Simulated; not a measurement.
## ScCuO₂: frozen-core PAW against all-electron methods

```
Sc Cu O
1.0
     1.60775    0.92823    5.69633
    -1.60775    0.92823    5.69633
     0.00000   -1.85647    5.69633
Sc Cu O
1 1 2
Direct
  0.50000 0.50000 0.50000
  0.00000 0.00000 0.00000
  0.10520 0.10520 0.10520
  0.89480 0.89480 0.89480
```

Atom numbers follow the list: Sc1, Cu2, O3, O4.

The cell comes from COD entry 1539824, which wasn't checked; take it as a given geometry.

Methods: DFT, PBEsol, PAW with the program's default frozen-core files, scalar-relativistic; DFT, PBEsol, all-electron PAW with datasets made for the crystal, scalar-relativistic; DFT, PBEsol, all-electron LAPW, scalar-relativistic.

For PAW: a Γ-centred 12×12×12 k mesh, Fermi–Dirac smearing of 0.05 eV, cutoff 420 eV, no spin polarisation; the PAW files were made with PBE, and the program remakes their frozen cores for this functional. The crystal-made all-electron datasets (AE datasets) take a cutoff of 540 eV at this cell. LAPW targets a basis error of 1 meV/atom. The runs share mesh, smearing and spin set-up. Plane-wave (PAW) pressures include the program's estimate of the Pulay term.

Stress and pressure are positive in compression.

Levels count from the top of the valence band.

```
                       quantity     PAW  AE datasets    LAPW
                 pressure (GPa)   -2.87        -2.83   -2.83
                stress xx (GPa)   -3.38        -3.37   -3.36
                stress zz (GPa)       ?        -1.76   -1.75
          force on O3, z (eV/Å)   0.787        0.792   0.792
                  band gap (eV)   2.074        2.068   2.068
highest filled level at H0 (eV)  -0.059       -0.055  -0.055
  lowest empty level at H0 (eV)   3.129        3.124   3.124
 highest filled level at L (eV)   0.000        0.000   0.000
   lowest empty level at L (eV)   2.074        2.068   2.068
highest filled level at H2 (eV)  -0.059       -0.055  -0.055
  lowest empty level at H2 (eV)   3.129        3.124   3.124
```

(1) What belongs in the row "stress zz (GPa)", column "PAW"?

Results:

(1) -1.84.

Cost: 3 timed runs behind this (inputs of 4 atoms) needed 56 s to 5.3 min of wall time each, on one thread of Arm Neoverse V1. Launch command: `dft run input.yaml --threads 1 --pin off --max-ram 4096MiB --backend cpu --events-out ev --progress --plain --runs-dir out`. The hosts were shared, so the times are rough. The program was a development build.
